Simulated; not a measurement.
**Silicon, BC8 under revPBE: structure and ground-state energy**

What does revPBE give for silicon in the BC8 structure? We relax it, then solve it on a dense k-mesh. Spin polarisation is left out. The k-meshes are 4×4×4 for the relaxation; 6×6×6 for the dense run. It starts from a deposited cell (COD).

Computed with an electronic-structure code (DFT revPBE, plane waves (420 eV) with PAW, scalar-relativistic; PBE-made PAW files, unless a step says otherwise).

**1. The structure to begin with**

The structure is cubic, space group Ia-3 (No. 206). Conventional cell: a = 6.636 Å, b = 6.636 Å, c = 6.636 Å, α = 90.00°, β = 90.00°, γ = 90.00°. Si (site symmetry 3) is surrounded by 4 Si at 2.31 to 2.39 Å.

Structure file:

```
Si
1.0
    -3.31800    3.31800    3.31800
     3.31800   -3.31800    3.31800
     3.31800    3.31800   -3.31800
Si
8
Direct
  0.20060 0.20060 0.20060
  0.50000 0.00000 0.29940
  0.29940 0.50000 0.00000
  0.00000 0.29940 0.50000
  0.79940 0.79940 0.79940
  0.50000 0.00000 0.70060
  0.70060 0.50000 0.00000
  0.00000 0.70060 0.50000
```

**2. Relaxation of the cell**

File input.yaml:

```yaml
crystal:
  lattice:
    - [-3.318, 3.318, 3.318]
    - [3.318, -3.318, 3.318]
    - [3.318, 3.318, -3.318]
  atoms:
    - { symbol: Si, position: [0.2006, 0.2006, 0.2006] }
    - { symbol: Si, position: [0.5, 0.0, 0.2994] }
    - { symbol: Si, position: [0.2994, 0.5, 0.0] }
    - { symbol: Si, position: [0.0, 0.2994, 0.5] }
    - { symbol: Si, position: [0.7994, 0.7994, 0.7994] }
    - { symbol: Si, position: [0.5, 0.0, 0.7006] }
    - { symbol: Si, position: [0.7006, 0.5, 0.0] }
    - { symbol: Si, position: [0.0, 0.7006, 0.5] }
hamiltonian:
  xc: revpbe
  pseudopotentials:
    kind: paw
    paw:
      Si: "pseudopotentials/Si.paw"
basis:
  ecutwfc: 420
  fft_grid_basis: typed
kpoints:
  mp_grid: { grid: [4, 4, 4], shift: [0, 0, 0] }
magnetization:
  spin_polarized: false
scf:
  occupations: { method: fermi_dirac, width: 0.05 }
relax:
  max_steps: 60
  f_tol: 0.01
  cell: {}
```

Launch:

```bash
> dft run input.yaml --threads 4 --pin off --max-ram 8192MiB --backend cpu --events-out ev --progress --plain --runs-dir out
```

The runs that follow: Single point on a dense mesh.

Before running it: what results should come out? Wanted: space group; conventional cell; volume; shortest distance; gap on the mesh; relative to diamond.

The runs gave:

```
                      quantity                         value
space group (spins left aside)                Ia-3 (No. 206)
             conventional cell                   a = 6.686 Å
                        volume                18.684 Å³/atom
             shortest distance                       2.347 Å
   against the measured volume       +2.3 % (18.264 Å³/atom)
               gap on the mesh  none (levels filled in part)
           relative to diamond                 +169 meV/atom
```

**Reading.** The relaxed volume lies 2.3 % above the deposited cell. This functional tends to bind solids too weakly. The deposited cell holds zero-point motion and, unless taken cold, thermal expansion, so the miss against a static lattice is larger still. Against the reference form of silicon (diamond, computed apart with the same settings) it stands 169 meV/atom higher. No gap shows: it is a metal or semimetal at this level. Relaxation kept the symmetry; phonons were not checked.

**Sources of the measured values.**

Raman lines of Si-III (BC8 silicon)

In Si-III, the body-centred cubic BC8 phase (space group $Ia\bar{3}$), each atom keeps four covalent neighbours in a distorted tetrahedron, and symmetry allows five Raman lines. The phase is metastable at ambient pressure, and the lines here come from material left by indentation, not from single crystals.

In nanoindented Si(100), micro-Raman spectra excited at 514.5 nm show Si-III peaks around $166$, $377$, $386$ and $438\ \mathrm{cm^{-1}}$ [1]. In micro-indented slices of lightly and heavily B-doped silicon, excited at 532 nm, peaks at $382$ and $435\ \mathrm{cm^{-1}}$ are assigned to the same phase [2]. The $382\ \mathrm{cm^{-1}}$ peak falls between the close pair of the first study and may be that pair unresolved; the upper lines differ by $3\ \mathrm{cm^{-1}}$.

Both sets of spectra also contain lines of Si-XII and Si-I [1, 2]. In the nanoindented samples the Si-I line is raised by compressive stress [1], which may also displace the Si-III lines. Against a static harmonic calculation, anharmonicity should lower the modes near $400\ \mathrm{cm^{-1}}$ by roughly a few $\mathrm{cm^{-1}}$, comparable to the differences between the two studies.

Sources

[1] "Carrier mediated reduction of stiffness in nanoindented crystalline Si(100)" (2016, arXiv:1605.03285)
[2] "Unveiling hole-facilitated amorphisation in pressure-induced phase transformation of silicon" (2024, arXiv:2412.04732)

Of two timed runs behind this (inputs of 8 atoms), the shorter needed 1.6 s of wall time and the longer 4.1 s, on 4 threads of Arm Neoverse N1. Of these: revPBE relaxation, 4.1 s. The hosts were shared, and the program was a development build.
